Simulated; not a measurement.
This run on MoPt2 needs a look.

input.yaml

```yaml
crystal:
  lattice:
    - [-1.374, 1.9575, 4.119]
    - [1.374, -1.9575, 4.119]
    - [1.374, 1.9575, -4.119]
  atoms:
    - { symbol: Pt, position: [0.353, 0.353, 0.0] }
    - { symbol: Pt, position: [0.647, 0.647, 0.0] }
    - { symbol: Mo, position: [0.0, 0.0, 0.0] }
hamiltonian:
  xc: pbe96
  pseudopotentials: { kind: paw }
kpoints:
  mp_grid: { grid: [12, 12, 12] }
  band_path:
    path:
      - [[0.0, 0.0, 0.0], [-0.2778182554, 0.2778182554, 0.2778182554], [-0.0842807376, 0.0842807376, 0.4713557733], [0.0, 0.0, 0.5], [0.25, 0.25, 0.25], [0.0, 0.5, 0.0], [0.2778182554, 0.7221817446, -0.2778182554], [0.5, 0.5, -0.5], [0.0, 0.0, 0.0], [0.3064624821, -0.3064624821, 0.3064624821], [0.5, 0.0, 0.0], [0.25, 0.25, 0.25]]
      - [[0.0842807376, -0.0842807376, 0.5286442267], [0.3064624821, -0.3064624821, 0.3064624821]]
      - [[0.6935375179, 0.3064624821, -0.3064624821], [0.5, 0.5, -0.5]]
    npoints: 14
scf:
  occupations: { method: fermi_dirac, width: 0.05 }
  n_extra_bands: 7
  max_iter: 100
output:
  forces: true
  stress: true
  eigenvalues: true
  fatbands: false
```

Potentials or basis: built-in PAW.

The run is started by

```sh
$ dft run input.yaml --threads 2 --pin off --max-ram 5632MiB --backend cpu --events-out ev --progress --plain --runs-dir out
```

Output:

```text
Error: YAML parse error: error: line 11 column 7: hamiltonian.xc: unknown variant `pbe96`, expected one of `lda`, `lda-pw`, `pw92`, `pbe`, `pbesol`, `rpbe`, `revpbe`, `blyp`, `pbe0`, `revpbe0`, `b3lyp`, `b3lyp5`, `hse06`, `wpbeh`, `hiss`, `lc_wpbe`, `cam_b3lyp`, `hf`, `r2scan`, `r2scanh`, `r2scan0`, `r2scan50`
  --> <input>:11:7
   |
 9 |     - { symbol: Mo, position: [0.0, 0.0, 0.0] }
10 | hamiltonian:
11 |   xc: pbe96
   |       ^ hamiltonian.xc: unknown variant `pbe96`, expected one of `lda`, `lda-pw`, `pw92`, `pbe`, `pbesol`, `rpbe`, `revpbe`, `blyp`, `pbe0`, `revpbe0`, `b3lyp`, `b3lyp5`, `hse06`, `wpbeh`, `hiss`, `lc_wpbe`, `cam_b3lyp`, `hf`, `r2scan`, `r2scanh`, `r2scan0`, `r2scan50`
12 |   pseudopotentials: { kind: paw }
13 | kpoints:
   |
```

Q: Diagnose the run.

A: The program refused the input. The input holds a flaw that was put in on purpose: an unknown functional (hamiltonian.xc = pbe96).

A sound run on the same cell differs in these lines of the main input:
```diff
@@ -11 +11 @@
-  xc: pbe96
+  xc: pbesol
@@ -24 +23,0 @@
-  max_iter: 100
@@ -29 +28 @@
-  fatbands: false
+  fatbands: true
```
